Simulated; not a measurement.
input.yaml

```yaml
crystal:
  lattice:
    - [3.647399542, 0.0, 0.0]
    - [-1.823699771, 3.1587406611, 0.0]
    - [0.0, 0.0, 5.7306]
  atoms:
    - { symbol: "Y", position: [0.3333333333, 0.6666666667, 0.25] }
    - { symbol: "Y", position: [0.6666666667, 0.3333333333, 0.75] }
hamiltonian:
  xc: pbesol
  pseudopotentials:
    kind: paw
    paw:
      "Y": "pseudopotentials/Y.paw"
basis:
  ecutwfc: 420
  fft_grid_basis: typed
kpoints:
  mp_grid: { grid: [10, 10, 6], shift: [0, 0, 0] }
magnetization:
  spin_polarized: false
scf:
  occupations: { method: fermi_dirac, width: 0.1 }
relax:
  max_steps: 60
  f_tol: 0.01
  cell: {}
```

Output

```
Warning: the record states the generating functional pbe (its physics header spells it `PBE`), which answers neither for hamiltonian.xc's functional nor for the pbesol family's — results may be inconsistent (PPs are generated against a specific XC)
Engine: dft, x86_64-unknown-linux-gnu
Pseudopotentials: kind: paw
Pseudopotential: Y, paw, valence charge 11, recommended cutoff 420 eV (normal) 
Functional definition: PBEsol
  exchange = pbesol_x
  correlation = pbesol_c
Crystal: 2 atoms, lattice volume = 66.023 Å³
Basis set: ecut = 420 eV, 1267 PW (Γ), exchange–correlation on 50×50×80 points (8 copies of the dense FFT grid, shifted against one another)
Bands: 15, of which v1, the nominal top of the filled ones, is band 11 counted from 1 (10 counted from 0)
Symmetry: 24 space group operations
Space group: P63/mmc (ITA 194), of the structure as read, at distance tolerance 4.0e-5 Å
k-points: 56 of 600
Non-local potential: Y, projectors of the file, l = 0: 3, l = 1: 2, l = 2: 2, l = 3: 1
PAW form: soft (Blöchl's): semilocal exchange-correlation on the pseudo side does not see the compensation charge
PAW frozen core: Y, regenerated for the run's functional, and the local potential with it (the file was generated under x = pbe(κ = 0.804, μ = 0.2195149727645171), c = pbe(β = 0.06672455060314922))
PAW one-centre angular grid: Y, 590 points (default); XC on 64 Gauss nodes
Initial density: superposition of atomic densities (neutral atoms: chi_scale 0, normalization atom), corrected by the library's trained network
Initial wavefunctions: pseudopotential atomic-orbital guess
Functional: x = pbesol(κ = 0.804, μ = 0.12345679012345678), c = pbesol(β = 0.046)
SCF iter   1: F=—  HF=-7590.184327 eV  |F-HF|=—  |Δ(HF+E_count)|=         —  Δρ=2.16e-3  dr2=2.03e-3  ethr=1.77e-3  ⟨swp⟩=4.4  Hψ=3666  notcnv=0
SCF iter   2: F=—  HF=-7590.184116 eV  |F-HF|=—  |Δ(HF+E_count)|=   2.11e-4  Δρ=1.17e-3  dr2=5.84e-4  ethr=9.22e-6  ⟨swp⟩=2.1  Hψ=1816  notcnv=0
SCF iter   3: F=—  HF=-7590.184128 eV  |F-HF|=—  |Δ(HF+E_count)|=   1.17e-5  Δρ=2.14e-4  dr2=4.17e-5  ethr=2.65e-6  ⟨swp⟩=1.9  Hψ=965  notcnv=0
SCF iter   4: F=—  HF=-7590.184112 eV  |F-HF|=—  |Δ(HF+E_count)|=   1.53e-5  Δρ=6.97e-5  dr2=3.20e-6  ethr=1.90e-7  ⟨swp⟩=2.6  Hψ=1326  notcnv=0
iter 5 did not close the SCF: its close was put off for the readings that it lacked (scf_convergence_deferred on its scf_iter line)
SCF iter   5: F=-7590.184111 eV  HF=-7590.184111 eV  |F-HF|=1.73e-8  |Δ(HF+E_count)|=   9.42e-7  Δρ=1.10e-5  dr2=5.74e-8  ethr=1.46e-8  ⟨swp⟩=2.0  Hψ=1458  notcnv=0
SCF iter   6: F=-7590.184111 eV  HF=-7590.184111 eV  |F-HF|=9.02e-10  |Δ(HF+E_count)|=   4.57e-9  Δρ=2.40e-6  dr2=2.64e-9  ethr=2.61e-10  ⟨swp⟩=1.8  Hψ=3007  notcnv=0
SCF 1 converged in 6 iterations: F = -7590.184111 eV  dr2 = 2.64e-9
relax step   1: F+E_penalty+E_count = -7590.18411126 eV  Δ(F+E_penalty+E_count) = +0.000e0 eV  max|allowed force component| = 3.701e-17 eV/Å  Δτ_max = 0.0000 Å  P = -1.996 GPa  Ω = 66.023 Å³  (6 SCF iters, dr2 threshold 1.00e-7 eV, accepted)
...
SCF 3 converged in 3 iterations: F = -7590.205841 eV  dr2 = 1.33e-9
relax step   3: F+E_penalty+E_count = -7590.20584102 eV  Δ(F+E_penalty+E_count) = -2.840e-5 eV  max|allowed force component| = 1.110e-16 eV/Å  Δτ_max = 0.0000 Å  P = +0.003 GPa  Ω = 62.735 Å³  energy of the carried Pulay correction = +6.242e-5 eV  (3 SCF iters, dr2 threshold 9.94e-9 eV, accepted)
Initial wavefunctions: pseudopotential atomic-orbital guess (no wavefunctions were taken with the density)
iter 1 solved again at ethr=1.38e-7 eV; its pass at ethr=3.10e-3 eV (dr2=3.03e-5 eV) is discarded
SCF iter   1: F=—  HF=-7590.205770 eV  |F-HF|=—  |Δ(HF+E_count)|=         —  Δρ=1.13e-5  dr2=7.70e-9  ethr=1.38e-7  ⟨swp⟩=3.0  Hψ=6302  notcnv=0
eigensolver tolerance schedule: the retry pair's looser diagonalisation over-reported the residual by 3932.55 of it (diagonalisation noise at 0.21 of the residual, at the tolerance the schedule requests for it); recorded, not acted on — ethr = c·dr2/N_el stays at c = 1.0e-1
SCF iter   2: F=—  HF=-7590.205770 eV  |F-HF|=—  |Δ(HF+E_count)|=   5.74e-7  Δρ=5.86e-6  dr2=2.26e-9  ethr=3.50e-11  ⟨swp⟩=2.0  Hψ=1484  notcnv=0
SCF iter   3: F=—  HF=-7590.205770 eV  |F-HF|=—  |Δ(HF+E_count)|=   2.09e-9  Δρ=3.13e-7  dr2=4.58e-11  ethr=1.03e-11  ⟨swp⟩=2.0  Hψ=1325  notcnv=0
SCF iter   4: F=-7590.205770 eV  HF=-7590.205770 eV  |F-HF|=3.64e-12  |Δ(HF+E_count)|=  4.55e-12  Δρ=1.24e-7  dr2=1.04e-11  ethr=1.00e-12  ⟨swp⟩=5.0  Hψ=3191  notcnv=0
SCF 4 converged in 4 iterations: F = -7590.205770 eV  dr2 = 1.04e-11
relax step   4: F+E_penalty+E_count = -7590.20577023 eV  Δ(F+E_penalty+E_count) = +7.080e-5 eV  max|allowed force component| = 1.110e-16 eV/Å  Δτ_max = 0.0000 Å  P = +0.004 GPa  Ω = 62.735 Å³  stress off target by 1.87e-2 GPa  SCF on the basis re-selected at this cell (its energy is not comparable with the rows above)  (4 SCF iters)
basis re-selected at this cell: Δ(F+E_penalty+E_count) = +7.080e-5 eV, ΔP = +0.001 GPa vs the last step (what re-selecting the basis moved, of the pressure what is left beyond the Pulay correction that the steps carried, after the strain that the cell walked since its last selection, with what the two solves' SCF thresholds leave and, on support functions, any second-order correction that the steps lacked; it is no measure of the basis error at this ecutwfc). This SCF's stress stands 1.87e-2 GPa from its target on what of the cell is left free (relax.cell.stress_tol is 5.00e-2 GPa) and its largest allowed force component is 1.11e-16 eV/Å (relax.f_tol is 1.00e-2 eV/Å): within both
SCF converged after 4 iterations
Free energy (F): -7590.205770 eV
Harris-Foulkes:  -7590.205770 eV  (|F-HF|=3.64e-12)
Internal energy: -7590.090291 eV  (E = F + TS)
E sigma→0 (E₀):  -7590.148031 eV
Entropy (-TS):   -0.115479 eV (-57.740 meV/atom)
Fermi energy:    9.741685 eV
--- Per-component energies (eV) ---
  E_band       = -231.770059
  E_kinetic    = 610.178505
  E_local      = -1197.852831  (includes V_loc(G=0)·N_el)
  E_nonlocal   = 103.739964
  E_hartree    = 378.714139
  E_xc         = -343.030096
  E_vxc        = -395.812857  (∫ρ·V_xc dr)
  E_paw        = -5546.984633  (= ΣΔE_a)
  E_vpaw       = -109.451141  (= ΣTr[D̂ρ^β])
  E_aug_tail   = 0.000005  (compensation charges beyond the density's cutoff)
  E_ewald      = -1595.152889
  E_core_change = 0.297546  (= ΣΔE_core)
  E_smearing   = -0.115479  (= −TS)
  E_closure    = 0.000000  (closes the sum)
  Σ components = -7590.205770   (vs F -7590.205770, Δ=0.00e0)
--- Forces (eV/Å), atoms counted from 1 ---
  atom   1  Y      0.00000000    -0.00000000     0.00000000
  atom   2  Y      0.00000000     0.00000000     0.00000000
  max |Σ_I F_I| component: 0.00e0 eV/Å
--- Stress (GPa, compression-positive) ---
        0.015008       0.000000       0.000000
        0.000000       0.015008       0.000000
        0.000000       0.000000      -0.018713
  P = ⅓ Tr σ = 0.0038 GPa (0.038 kbar)
--- Relaxed structure (3 steps of the walk, 3 accepted, 1 SCFs on fresh bases) ---
  F+E_penalty+E_count = -7590.20577023 eV   max|allowed force component| = 1.110e-16 eV/Å   (the final SCF, on the basis selected at the relaxed cell)
  cell:  # Å, volume = 62.7351 Å³
    - [3.5944935351121763, 0.0, 0.0]
    - [-1.7972467675560881, 3.1129227151460768, 0.0]
    - [0.0, 0.0, 5.606667673406761]
  atoms:
    - { symbol: Y, position: [0.33333333333333337, 0.6666666666666667, 0.24999999999999997] }
    - { symbol: Y, position: [0.6666666666666667, 0.33333333333333337, 0.75] }
```

Time and hardware: a run of the PBEsol relaxation behind this (2 atoms in its input) took 3 s on 4 threads (processor not recorded). The program was a development build.
